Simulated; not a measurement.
# CsBrF6: the band gap up the ladder of functionals

An exercise on one series of results from a longer session: the logs are not shown, and one member is left open.

The runs shown are made with an electronic-structure code. PAW datasets, plane waves. Calculated at 0 K for a non-magnetic cell.

### Starting point

The cell was relaxed beforehand with r2SCAN.

The symmetry is R-3 (No. 148, trigonal); conventional cell a = 7.874 Å, c = 7.996 Å, 17.89 Å³ an atom. Cs has 12 F at 3.13–3.27 Å; Br has 6 F at 1.88 Å; F has 1 Br at 1.88 Å.

The structure in full:

```cif
data_structure
_symmetry_space_group_name_H-M 'P 1'
_symmetry_Int_Tables_number 1
_cell_length_a 5.2698
_cell_length_b 5.2698
_cell_length_c 5.2698
_cell_angle_alpha 96.680
_cell_angle_beta 96.680
_cell_angle_gamma 96.680
_cell_volume 143.11
loop_
_atom_site_label
_atom_site_type_symbol
_atom_site_fract_x
_atom_site_fract_y
_atom_site_fract_z
_atom_site_occupancy
Cs1 Cs 0.50000 0.50000 0.50000 1
Br1 Br 0.00000 0.00000 0.00000 1
F1 F 0.07620 0.81056 0.69959 1
F2 F 0.69959 0.07620 0.81056 1
F3 F 0.81056 0.69959 0.07620 1
F4 F 0.92380 0.18944 0.30041 1
F5 F 0.30041 0.92380 0.18944 1
F6 F 0.18944 0.30041 0.92380 1
```

Set-up of the first run:

input.yaml reads:

```yaml
crystal:
  lattice:
    - [3.9370929801, 2.2730816919, 2.6652249328]
    - [-3.9370929801, 2.2730816919, 2.6652249328]
    - [0.0, -4.5461633838, 2.6652249328]
  atoms:
    - { symbol: Cs, position: [0.5, 0.5, 0.5] }
    - { symbol: Br, position: [0.0, 0.0, 0.0] }
    - { symbol: F, position: [0.0761976389, 0.810558223, 0.6995922193] }
    - { symbol: F, position: [0.6995922193, 0.0761976389, 0.810558223] }
    - { symbol: F, position: [0.810558223, 0.6995922193, 0.0761976389] }
    - { symbol: F, position: [0.9238023611, 0.189441777, 0.3004077807] }
    - { symbol: F, position: [0.3004077807, 0.9238023611, 0.189441777] }
    - { symbol: F, position: [0.189441777, 0.3004077807, 0.9238023611] }
kpoints:
  mp_grid: { grid: [6, 6, 6] }
  band_path:
    path:
      - [[0.0, 0.0, 0.0], [0.5, 8.731537248121e-18, 8.777238897379e-17], [0.5, -0.5, 0.5], [0.395799009816, -0.604200990184, 0.395799009816]]
      - [[0.395799009816, 0.395799009816, 0.395799009816], [0.0, 0.0, 0.0], [0.5, -0.5, 4.781431361858e-17]]
    npoints: 10
hamiltonian:
  xc: pbe
scf:
  occupations: { method: fermi_dirac, width: 0.02 }
  n_extra_bands: 6
output:
  forces: true
  stress: true
  eigenvalues: true
  write_density: true
  write_potential: true
  elf: true
  volumetric_format: npy
```

On the command line:

```bash
dft run input.yaml --threads 4 --pin off --max-ram 7372MiB --backend cpu --events-out ev --progress --plain --runs-dir out
```

Among the steps run: PBE band path; r2SCAN at the same geometry; Single point with HSE06; Single point with PBE+SOC; PBE0 at the same geometry; LDA at the same geometry; DDH-PBE0; Single point with Hartree-Fock.

One table of the session follows, with a row left open; its other results are not shown here.

```
       level  gap (eV)
         PBE      4.10
      r2SCAN      4.33
       HSE06      5.26
     PBE+SOC      3.88
        PBE0      6.02
         LDA         ?
    DDH-PBE0      7.32
Hartree-Fock     12.41
```

Q: Estimate the row for LDA from the others.

The run gave: gap (eV): 4.07. In the column «gap (eV)» it lies between PBE+SOC (3.88) and PBE (4.10).

Meshes: PBE 6×6×6, r2SCAN 6×6×6, HSE06 4×4×4, PBE+SOC 6×6×6, PBE0 4×4×4, LDA 6×6×6, DDH-PBE0 4×4×4, Hartree-Fock 4×4×4

In words: PBE+SOC gives the least gap, 3.88 eV, and Hartree-Fock the largest, 12.41 eV. Against HSE06, PBE is short by 1.16 eV, at 78 % of it, and r2SCAN 82 %. PBE0 lies 0.76 eV above HSE06, which differs from it by screening the long-range exchange.

Limits of these values: Warnings in the runs' records: stress exchange threshold loose, stress scf threshold loose.

Cost: 8 timed runs behind this (inputs of 8 atoms) took 6.6 s to 3.5 min of wall time each (median 1.9 min), on 4 threads of Intel Xeon Platinum 8259CL (Skylake/Cascade Lake). Of these: LDA single point, 6.6 s; PBE band structure, 7.4 s; r2SCAN single point, 13 s; HSE06 single point, 3 min; PBE0 single point, 3.1 min. Each time covers all that its run computed. The hosts were shared, so the times are rough. The program was a development build.
